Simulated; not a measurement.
Runs of the program on Si2Mo. Symmetry: I4/mmm, No. 139, tetragonal system. The conventional cell has a = 3.200 Å, b = 3.200 Å, c = 7.861 Å, α = 90.00°, β = 90.00°, γ = 90.00°. Mo (site symmetry 4/mmm) has 10 Si at 2.62 Å as nearest neighbours. Around Si (site symmetry 4mm) lie 5 Si at 2.61 to 2.63 Å and 5 Mo at 2.62 Å.

```tsv
level	pressure (GPa)	largest force (eV/Å)
PBE	2.3	(b)
PBEsol	-2.7	0.33
r2SCAN	(a)	0.36
LDA	-6.1	0.38
```

Alike in all rows: task band structure; potentials or basis all-electron LAPW, scalar-relativistic; no spin polarisation; cell as given; k mesh 12 × 12 × 12; cutoff (eV) 205; smearing fermi-dirac 0.05 eV; basis error allowed 0.002 eV/atom.

Task: Fill in the values left out.

Result: (a) -1.4; (b) 0.28.

Time and hardware: 4 timed runs behind this (inputs of 3 atoms) took 22 to 26 s of wall time each, on 2 threads of Arm Neoverse V2. The hosts were shared, so the times are rough. The program was a development build.
